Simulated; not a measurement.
The system is Al2O3.

```
Al O
1.0
     3.01748    0.00000    0.00000
    -1.50874    2.61322    0.00000
     0.00000    0.00000    7.57464
Al O
2 3
Direct
  0.00000 0.00000 0.72205
  0.00000 0.00000 0.27795
  0.00000 0.00000 0.50000
  0.66667 0.33333 0.80055
  0.33333 0.66667 0.19945
```

Measurements of this composition are mostly on another form, of space group No. 167.

- Program: an electronic-structure code
- Task: single point
- Functional: PBE
- Potentials or basis: built-in PAW
- Cutoff: 420 eV (not typed: the program's choice for these potentials)
- k mesh: 10 × 10 × 4
- Occupations: fermi-dirac, width 0.05 eV
- Spin: no spin polarisation

On this cell: pressure -0.5 GPa; largest force 0.124 eV/Å; band gap on the k mesh 2.30 eV, direct.

The same run follows on a disturbed copy (atoms moved at random, drawn with an rms of 0.05 Å):

```
CELL_PARAMETERS angstrom
3.01748 0.00000 0.00000
-1.50874 2.61322 0.00000
0.00000 0.00000 7.57464
ATOMIC_POSITIONS crystal
Al 0.00098 0.99982 0.71707
Al 0.00858 0.00974 0.28346
O 0.00013 0.99387 0.50134
O 0.68815 0.33219 0.80150
O 0.32909 0.66704 0.19627
```

What does the disturbed cell give?

The energy moves by +24.1 meV/atom; pressure 1.4 GPa; largest force 2.259 eV/Å; band gap on the k mesh 2.99 eV, direct.

Forces in eV/Å, atoms in the order of the input:
```
Al   0.717 -0.106  2.139
Al  -0.235 -0.235 -1.788
O    0.023 -0.028 -0.650
O   -0.762  0.116 -0.630
O    0.256  0.253  0.928
```

Stress tensor (GPa, compression positive):
```
-2.77 -1.48 -1.99
-1.48 -2.47 -0.27
-1.99 -0.27  9.35
```

A k mesh can miss the band edges.

Of two timed runs behind this (PBE single point; inputs of 5 atoms), the shorter took 3 s of wall time and the longer 22 s, on 2 threads of Intel Xeon at 2.5 GHz (Skylake/Cascade Lake). Launch command: `dft run input.yaml --threads 2 --pin off --max-ram 5120MiB --backend cpu --events-out ev --progress --plain --runs-dir out`. The hosts were shared, and the program was a development build.
